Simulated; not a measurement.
**Does relaxation matter for the field gradients of PbF₂?**

Start: a structure deposited in the COD, taken as it stands.

```cif
data_PbF2
_symmetry_space_group_name_H-M 'Pnma'
_symmetry_Int_Tables_number 62
_cell_length_a 6.4269
_cell_length_b 3.8910
_cell_length_c 7.6357
_cell_angle_alpha 90.000
_cell_angle_beta 90.000
_cell_angle_gamma 90.000
loop_
_atom_site_label
_atom_site_type_symbol
_atom_site_symmetry_multiplicity
_atom_site_Wyckoff_symbol
_atom_site_fract_x
_atom_site_fract_y
_atom_site_fract_z
Pb Pb 4 c 0.7560 0.7500 0.1030
F5 F 4 c 0.1420 0.7500 0.0850
F9 F 4 c 0.5510 0.7500 0.8140
```

One atom of each set is listed.

Method: Kohn–Sham DFT, PBE, plane waves and PAW, scalar-relativistic, 420 eV cutoff, Γ-centred 4×6×3 k-points, Fermi–Dirac smearing 0.02 eV.

The largest force at the start is 0.43 eV/Å. Relaxing the ions at fixed cell moves them by 0.273 Å at most (atom 11, F) and 0.183 Å rms.

```
site  moved (Å)   first shell before    first shell after  V_zz before (10²¹ V/m²)  η before
  Pb      0.077   9 F at 2.48–2.84 Å   9 F at 2.45–3.04 Å                    -7.70      0.37
  F5      0.140  4 Pb at 2.48–2.51 Å  4 Pb at 2.46–2.58 Å                     1.39      0.43
  F9      0.273  5 Pb at 2.57–2.84 Å  5 Pb at 2.45–3.04 Å                     1.54      0.95
```

Task: What are V_zz and η after the relaxation?

Result: 

```
site  V_zz after  η after  change of V_zz
  Pb       -3.96     0.59           +3.74
  F5       -1.87     0.54               –
  F9       -0.94     0.98           -2.48
```

The largest change of V_zz along a kept axis is on Pb, from -7.70 to -3.96. In per cent, |V_zz| changes by -49 on Pb (all sites that start above 0.5, bar those whose gradient vanishes or changes sign or whose main axis turns by over 40°). On Pb V_xx and V_yy change places (or their axes turn by over 50°), so the two values of η hide a larger change. V_zz changes sign on F9 (same axis). On F5 the largest principal value lies along another axis in the second run, so the two V_zz can't be compared directly.

Spin–orbit coupling is left out, which by the program's warning shifts gradients at and beside heavy atoms such as Pb by some per cent, and by up to a factor of two.

Run times: of two timed runs behind this (inputs of 12 atoms), the shorter took 12 s of wall time and the longer 39 s, on one thread of Intel Xeon 6975P-C (Granite Rapids). Launch command: `dft run input.yaml --threads 1 --pin off --max-ram 2560MiB --backend cpu --events-out ev --progress --plain --runs-dir out`. The hosts were shared, so the times are rough. The program was a development build.
